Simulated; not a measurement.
# NaSbTe2: an axial (c/a) deformation path

The task here is to estimate one member of a computed series from the others.

Method: DFT LDA, scalar-relativistic, plane waves, PAW.

### The system as given

The structure is trigonal, space group R-3m (No. 166). Conventional cell: a = 4.401 Å, b = 4.401 Å, c = 22.687 Å, α = 90.00°, β = 90.00°, γ = 120.00°. Na (site symmetry -3m) is surrounded by 6 Te at 3.25 Å. Sb (site symmetry -3m) is surrounded by 6 Te at 3.09 Å. Te (site symmetry 3m) has 3 Sb at 3.09 Å and 3 Na at 3.25 Å as nearest neighbours.

As a file:

```
CELL_PARAMETERS angstrom
2.20055 1.27049 7.56234
-2.20055 1.27049 7.56234
0.00000 -2.54097 7.56234
ATOMIC_POSITIONS crystal
Na 0.00000 0.00000 0.00000
Sb 0.50000 0.50000 0.50000
Te 0.24406 0.24406 0.24406
Te 0.75594 0.75594 0.75594
```

The structure comes from the Materials Project (structure only).

The first run:

input.yaml

```yaml
crystal:
  lattice:
    - [2.2005464594, 1.2704860907, 7.5623385683]
    - [-2.2005464594, 1.2704860907, 7.5623385683]
    - [0.0, -2.5409721813, 7.5623385683]
  atoms:
    - { symbol: Na, position: [0.0, 0.0, 0.0] }
    - { symbol: Sb, position: [0.5, 0.5, 0.5] }
    - { symbol: Te, position: [0.24406329, 0.24406329, 0.24406329] }
    - { symbol: Te, position: [0.75593671, 0.75593671, 0.75593671] }
basis:
  ecutwfc: 420
kpoints:
  mp_grid: { grid: [6, 6, 6] }
hamiltonian:
  xc: lda
scf:
  occupations: { method: gaussian, width: 0.1 }
output:
  forces: true
  stress: true
  eigenvalues: true
```

Among the steps run: Quick check of gap, pressure and forces; The undisturbed cell; Point ρ = 0.850; Point ρ = 1.200; Point ρ = 0.920; ρ = 1.100; Point ρ = 0.960; Point ρ = 1.050.

One table of the session follows, with a row left open; its other results are not shown here.

Collected from the runs (energy zero: the undisturbed cell):

| ρ | ΔE (meV/atom) | pressure (GPa) | gap on the mesh (eV) |
| --- | --- | --- | --- |
| 0.850 | 46.5 | -2.5 | 0.13 |
| 0.920 | 13.7 | -2.4 | 0.37 |
| 0.960 | ? | ? | ? |
| 1.000 | 0.0 | -2.3 | 0.66 |
| 1.050 | 4.5 | -2.3 | 0.75 |
| 1.100 | 18.7 | -2.3 | 0.77 |
| 1.200 | 74.3 | -2.4 | 0.46 |

Q: Estimate the row for ρ = 0.960 from the others.

Worked estimate for «ΔE (meV/atom)». A straight line through the neighbours (0.920, 13.7) and (1.000, 0.0) gives 13.7 + (0.0 − 13.7) × (0.960 − 0.920) / (1.000 − 0.920) = 6.9; a parabola fitted to 4 rows on both sides gives 3.7.

The run gave: ΔE (meV/atom): 3.6; pressure (GPa): -2.3; gap on the mesh (eV): 0.53. In «ΔE (meV/atom)» the line misses by +3.3 and the parabola by +0.1.

Run times: 8 of the runs behind this (LDA single point; inputs of 4 atoms) took 4.8 to 12 s of wall time each (median 12 s), on one thread (processor not recorded). The program was a development build.
